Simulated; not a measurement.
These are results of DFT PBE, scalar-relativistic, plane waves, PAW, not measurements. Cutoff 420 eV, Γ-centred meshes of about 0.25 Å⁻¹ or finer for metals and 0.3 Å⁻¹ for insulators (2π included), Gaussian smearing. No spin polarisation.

A is a structure of SnSe₂ on record, a cell as deposited in COD. B is the lowest cell that a search over 27 trial structures found, relaxed at this level.

A.

Space group P-3m1 (No. 164). a = 3.811 Å, b = 3.811 Å, c = 6.137 Å, α = 90.00°, β = 90.00°, γ = 120.00°
```tsv
atom	site	symmetry	x	y	z
Sn	1a	-3m.	0.0000	0.0000	0.0000
Se	2d	3m.	0.3333	0.6667	0.2500
```

B.

Space group P-3m1 (No. 164). a = 3.872 Å, b = 3.872 Å, c = 6.986 Å, α = 90.00°, β = 90.00°, γ = 120.00°
| atom | site | symmetry | x | y | z |
| --- | --- | --- | --- | --- | --- |
| Sn | 1a | -3m. | 0.0000 | 0.0000 | 0.0000 |
| Se | 2d | 3m. | 0.3333 | 0.6667 | 0.2282 |

Question: Did the search find A's structure, and how do the energies compare once A is relaxed?

Answer: A relaxes into the same structure; its volume changes by 17.5 % to 30.24 Å³/atom. The entry's cell lengths or inner coordinates differ somewhat from later room-temperature determinations. So large a change with the same bonds points to a soft framework or weak contacts, which PBE without dispersion leaves too open. The two are level, and the search found it.

Weakly bound directions are ill-defined at this level, which has no dispersion term. Some structure types and database cells were kept out of the candidates from the start, so a known form may be missing.

Run times: of two of the runs behind this (PBE cell relaxation; inputs of 3 atoms), the shorter took 25 s of wall time and the longer 29 s, on one thread of AMD EPYC 9R45 (Zen 5). Launch command: `dft run input.yaml --threads 1 --pin off --max-ram 2560MiB --backend cpu --events-out ev --progress --plain --runs-dir out`. The hosts were shared, so the times are rough. The program was a development build.
